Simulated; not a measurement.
**BaAlGeH, one cell by several methods**

```yaml
crystal:
  lattice:
    - [4.34484, 0.00000, 0.00000]
    - [-2.17242, 3.76274, 0.00000]
    - [0.00000, 0.00000, 5.21606]
  atoms:
    - { symbol: Ba, position: [0.00000, 0.00000, 0.00000] }
    - { symbol: Al, position: [0.66667, 0.33333, 0.53950] }
    - { symbol: Ge, position: [0.33333, 0.66667, 0.45510] }
    - { symbol: H, position: [0.66667, 0.33333, 0.87030] }
```

Atom numbers follow the list: Ba1, Al2, Ge3, H4.

The conventional cell has a = 4.345 Å, b = 4.345 Å, c = 5.216 Å, α = 90.00°, β = 90.00°, γ = 120.00°. Ba (atom 1) has 3 H at 2.60 Å as nearest neighbours. Around Al (atom 2) lie 1 H at 1.73 Å. Ge (atom 3) has 3 Al at 2.55 Å as nearest neighbours. Around H (atom 4) lie 1 Al at 1.73 Å.

Structure: COD 4302558, as refined from experiment and not relaxed.

Spin–orbit coupling is left out, though it moves levels of the heavy atoms by tenths of an eV or more.

Levels of theory: DFT, PBE, PAW with the program's default frozen-core files, scalar-relativistic; DFT, PBE, all-electron PAW with datasets made for the crystal, scalar-relativistic; DFT, PBE, all-electron LAPW, scalar-relativistic.

For PAW: a Γ-centred 8×8×6 k mesh, Fermi–Dirac smearing of 0.02 eV, cutoff 420 eV, no spin polarisation. The crystal-made all-electron datasets (AE datasets) take a cutoff of 260 eV at this cell. LAPW targets a basis error of 1 meV/atom. The runs share mesh, smearing and spin set-up. Plane-wave (PAW) pressures include the program's estimate of the Pulay term.

Stress and pressure are positive in compression.

Spin–orbit coupling is left out, which moves gradients at and beside heavy atoms by some per cent and at worst by a factor of two.

Levels count from the top of the valence band.

| quantity | PAW | AE datasets | LAPW |
| --- | --- | --- | --- |
| pressure (GPa) | 0.92 | 0.91 | 0.91 |
| stress xx (GPa) | 1.02 | 1.01 | 1.01 |
| stress zz (GPa) | 0.73 | 0.72 | 0.72 |
| force on Al2, z (eV/Å) | -0.029 | -0.025 | -0.025 |
| force on Ge3, z (eV/Å) | -0.066 | -0.066 | -0.066 |
| force on H4, z (eV/Å) | 0.091 | 0.088 | 0.088 |
| band gap (eV) | 0.838 | 0.837 | 0.837 |
| highest filled level at A (eV) | -0.016 | -0.016 | -0.016 |
| lowest empty level at A (eV) | 1.413 | 1.412 | 1.412 |
| highest filled level at L (eV) | -0.717 | -0.718 | -0.718 |
| lowest empty level at L (eV) | 1.730 | 1.730 | 1.730 |
| highest filled level at H (eV) | -0.375 | -0.376 | -0.376 |
| lowest empty level at H (eV) | 3.242 | 3.244 | 3.244 |
| field gradient Vzz at Ba1 (10²¹ V/m²) | 3.63 | 3.63 | – |
| field gradient Vzz at Al2 (10²¹ V/m²) | 0.75 | 0.78 | – |
| field gradient Vzz at Ge3 (10²¹ V/m²) | -3.93 | -3.91 | – |
| field gradient Vzz at H4 (10²¹ V/m²) | 0.49 | 0.48 | – |

PAW's pressure differs from the LAPW value by about 0.01 GPa or less.

Timing: 3 timed runs behind this (inputs of 4 atoms) needed 48 to 98 s of wall time each, on one thread (processor not recorded). The program was a development build.
